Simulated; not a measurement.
The system is HfTe2.

```
Hf Te
1.0
     3.99240    0.00000    0.00000
    -1.99620    3.45752    0.00000
     0.00000    0.00000    7.03236
Hf Te
1 2
Direct
  0.00000 0.00000 0.00000
  0.66667 0.33333 0.75270
  0.33333 0.66667 0.24730
```

The cell is a database's computed one.

- Program: an electronic-structure code
- Task: relaxation of cell and atoms
- Functional: PBEsol
- Dispersion: D4
- Potentials or basis: built-in PAW
- Cutoff: 420 eV (not typed: the program's choice for these potentials)
- k mesh: 8 × 8 × 4
- Occupations: fermi-dirac, width 0.05 eV
- Spin: no spin polarisation

At the start: volume 32.36 Å³/atom.

How do energy, volume and symmetry change on relaxing?

It ends after 7 steps and the volume is 27.51 Å³/atom (-15.0 %); space group P-3m1 (No. 164, to 0.05 Å).

Step by step:
| step | energy change (eV) | largest force (eV/Å) | volume (Å³) |
| --- | --- | --- | --- |
| 1 | 0.0000 | 0.0047 | 97.07 |
| 2 | -0.1337 | 0.0138 | 85.02 |
| 3 | -0.1590 | 0.1469 | 80.74 |
| 4 | -0.1637 | 0.1595 | 82.56 |
| 5 | -0.1660 | 0.0096 | 82.72 |
| 6 | -0.1661 | 0.0003 | 82.54 |
| 7 | -0.1638 | 0.0003 | 82.54 |

Final structure:
```cif
data_structure
_symmetry_space_group_name_H-M 'P 1'
_symmetry_Int_Tables_number 1
_cell_length_a 3.8378
_cell_length_b 3.8378
_cell_length_c 6.4712
_cell_angle_alpha 90.000
_cell_angle_beta 90.000
_cell_angle_gamma 120.000
_cell_volume 82.54
loop_
_atom_site_label
_atom_site_type_symbol
_atom_site_fract_x
_atom_site_fract_y
_atom_site_fract_z
_atom_site_occupancy
Hf1 Hf 0.00000 0.00000 0.00000 1
Te1 Te 0.66667 0.33333 0.72365 1
Te2 Te 0.33333 0.66667 0.27635 1
```

Caveat: the plane-wave basis is chosen anew once the cell has moved, so the energies of steps on either side of that aren't comparable; the PAW data sets come from PBE, with cores solved anew for the run's functional, which leaves a small shift of forces and pressure.

Timing: the PBEsol+D4 cell relaxation behind this (3 atoms in its input) took 71 s of wall time on 2 threads of Intel Xeon at 2.5 GHz (Skylake/Cascade Lake), with a peak memory of 0.48 GiB. Command: `dft run input.yaml --threads 2 --pin off --max-ram 5632MiB --backend cpu --events-out ev --progress --plain --runs-dir out`. The host was shared with other jobs. The program was a development build.
